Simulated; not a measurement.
An input for the program (CdO (Monteponite)):

The input input.yaml:

```yaml
crystal:
  lattice:
    - [0.0, 2.3495, 2.3495]
    - [2.3495, 0.0, 2.3495]
    - [2.3495, 2.3495, 0.0]
  atoms:
    - { symbol: Cd, position: [-0.011329, 0.004887, -0.004746] }
    - { symbol: O, position: [0.487385, 0.469526, 0.52929] }
kpoints:
  mp_grid: { grid: [12, 12, 12] }
  band_path:
    path:
      - [0.0, 0.0, 0.0]
      - [0.5, 0.0, 0.5]
      - [0.5, 0.25, 0.75]
      - [0.375, 0.375, 0.75]
      - [0.0, 0.0, 0.0]
      - [0.5, 0.5, 0.5]
      - [0.625, 0.25, 0.625]
      - [0.5, 0.25, 0.75]
    npoints: 12
scf:
  occupations: { method: gaussian, width: 0.1 }
  lower_state_search: "off"
hamiltonian:
  xc: pbe
  dispersion: d3bj
  pseudopotentials: { kind: all_electron, lapw: { basis_error: 0.001 } }
magnetization:
  noncollinear: true
  spin_orbit: true
output:
  forces: true
  stress: true
  eigenvalues: true
  fatbands: true
  dos: { projected: true, de: 0.1, e_range: [-14, 8] }
  populations: true
```

Potentials or basis: all-electron LAPW, relativistic spinors.

Command:

```sh
$ dft run input.yaml --threads 1 --pin off --max-ram 2560MiB --backend cpu --events-out ev --progress --plain --runs-dir out
```

Problem. How does this run end?

Solution. The run stopped without a result. It printed:

Output:

```text
[... 16 lines left out ...]
Error: memory limit exceeded: the `scf loop` phase needs 3.37 GiB against the run's memory maximum of 2.50 GiB; largest carriers: full-potential states 1.42 GiB, full-potential basis 0.84 GiB, wavefunctions 0.65 GiB, unmodelled-tail allowance 0.28 GiB, full-potential band sums 0.13 GiB; a smaller basis.ecutwfc or, where none is typed, a larger hamiltonian.pseudopotentials.lapw.basis_error lowers the `full-potential` rows, and so do fewer k-points and bands; a later phase of this entry needs more than this one; a spill directory would not be enough: with 868 of 868 wavefunction blocks spilled the largest phase would still need 2.75 GiB
with nothing else changed it takes a maximum of at least 3.37 GiB, with nothing to spare, and 3.71 GiB leaves up to a tenth: --max-ram 3.71GiB where that set the maximum, else more of the term that did, and with no share typed, where 3.71 GiB is over 0.88 o
```

Timing: the run behind this (2 atoms in its input) lasted 1.9 s of wall time on one thread of Intel Xeon Platinum 8375C (Ice Lake). The host was shared with other jobs. The program was a development build.
